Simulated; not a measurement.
**BiClO: relaxation of cell and atoms with PBEsol+D4**

BiClO:

```xyz
6
Lattice="3.8855 0.0000 0.0000 0.0000 3.8855 0.0000 0.0000 0.0000 7.3489" Properties=species:S:1:pos:R:3 pbc="T T T"
Bi    0.0000    1.9428    4.9308
Bi    1.9428    0.0000    2.4181
Cl    1.9428    0.0000    6.2671
Cl    0.0000    1.9428    1.0818
O     1.9428    1.9428    3.6745
O     0.0000    0.0000    3.6745
```

```json
{
 "Program": "unnamed code",
 "Task": "relaxation of cell and atoms",
 "Functional": "PBEsol",
 "Dispersion": "D4",
 "Potentials or basis": "built-in PAW",
 "Cutoff": "420 eV (not typed: the program's choice for these potentials)",
 "k mesh": "7 × 7 × 4",
 "Occupations": "fermi-dirac, width 0.05 eV",
 "Spin": "no spin polarisation"
}
```

```yaml
Relaxed_volume: 17.92 Å³/atom
Relaxed_cell: a = 3.867 Å, b = 3.867 Å, c = 7.188 Å, α = 90.00°, β = 90.00°, γ = 90.00°
Space_group_after_relaxing_to_0.05_Å: P4/nmm (No. 129)
Energy_gained_by_relaxing: 3.3 meV/atom
Ionic_steps: 8
Pressure_after_relaxing: 0.0 GPa
Largest_force_after_relaxing: 0.003 eV/Å
Band_gap_on_the_k_mesh: 2.58 eV
```

Forces in eV/Å, atoms in the order of the input:
```
Bi   0.000  0.000 -0.002
Bi   0.000  0.000  0.002
Cl   0.000  0.000 -0.003
Cl   0.000  0.000  0.003
O    0.000  0.000  0.000
O    0.000  0.000  0.000
```

The path:
| step | energy change (eV) | largest force (eV/Å) | volume (Å³) |
| --- | --- | --- | --- |
| 1 | 0.0000 | 0.0919 | 110.95 |
| 2 | -0.0129 | 0.2254 | 106.75 |
| 3 | -0.0223 | 0.0694 | 108.04 |
| 4 | -0.0233 | 0.0134 | 108.02 |
| 5 | -0.0244 | 0.0083 | 107.62 |
| 6 | -0.0197 | 0.0081 | 107.62 |
| 7 | -0.0200 | 0.0030 | 107.51 |
| 8 | -0.0197 | 0.0030 | 107.51 |

Final structure:
```xyz
6
Lattice="3.8674 0.0000 0.0000 0.0000 3.8674 0.0000 0.0000 0.0000 7.1883" Properties=species:S:1:pos:R:3 pbc="T T T"
Bi    0.0000    1.9337    4.8538
Bi    1.9337    0.0000    2.3345
Cl    1.9337    0.0000    6.1527
Cl    0.0000    1.9337    1.0357
O     1.9337    1.9337    3.5942
O     0.0000    0.0000    3.5942
```

Run time: 10 s on 2 threads of AMD EPYC 9R45 96-Core Processor (Zen 5), with other jobs on the host, peak memory 0.51 GiB.

The cell as given is a measured one (18.49 Å³/atom); PBEsol+D4 puts the equilibrium volume -3.1 % from it, thermal expansion not counted.

Caveat: odd divisions of the mesh miss points on the zone boundary, where band edges often lie, so the gap on the mesh can be too wide; the plane-wave basis is chosen anew once the cell has moved, so the energies of steps on either side of that aren't comparable; spin-orbit coupling is left out, which as a rule narrows the gap of such compounds by several tenths of an eV; the PAW data sets come from PBE, with cores solved anew for the run's functional, which leaves a small shift of forces and pressure.
